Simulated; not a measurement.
A plane-wave DFT run (scalar-relativistic PAW potentials unless the input names others): input and command.

```yaml
crystal:
  lattice:
    - [3.2219778878, -5.7167021745, 0.0]
    - [3.2219778878, 5.7167021745, 0.0]
    - [0.0, 0.0, 6.3988252395]
  atoms:
    - { symbol: Sn, position: [0.9575443579, 0.7058734179, 0.8303093676] }
    - { symbol: Sn, position: [0.0424556421, 0.2941265821, 0.8303093676] }
    - { symbol: Sn, position: [0.7058734179, 0.9575443579, 0.1696906324] }
    - { symbol: Sn, position: [0.2941265821, 0.0424556421, 0.1696906324] }
    - { symbol: Sn, position: [0.5424556421, 0.7941265821, 0.6696906324] }
    - { symbol: Sn, position: [0.4575443579, 0.2058734179, 0.6696906324] }
    - { symbol: Sn, position: [0.7941265821, 0.5424556421, 0.3303093676] }
    - { symbol: Sn, position: [0.2058734179, 0.4575443579, 0.3303093676] }
    - { symbol: Pd, position: [0.5, 0.5, 0.0] }
    - { symbol: Pd, position: [0.0, 0.0, 0.5] }
basis:
  ecutwfc: "30 meV"
kpoints:
  mp_grid: { grid: [6, 6, 6] }
hamiltonian:
  xc: pbesol
scf:
  occupations: { method: gaussian, width: 0.1 }
  max_iter: 100
output:
  forces: true
  eigenvalues: true
  stress: true
```

```bash
dft run input.yaml --threads 2 --pin off --max-ram 5120MiB --backend cpu --events-out ev --progress --plain --runs-dir out
```

Problem. What is wrong with this input?

Solution. The program refuses it, because of a cutoff in the wrong unit (basis.ecutwfc: 420 → "30 meV"). With the sound run's settings it is accepted.

Abridged log:
```
Error: inconsistent input (basis.ecutwfc, kpoints): the smallest per-k basis holds n_pw = 0 plane waves (k-point 1, counted from 0 among those solved) but the deck needs at least 75 band(s) per channel, and no run solves more bands than the smallest per-k basis has plane waves; raise basis.ecutwfc until the smallest per-k basis, which caps the automatic band count, holds at least 75 plane waves
```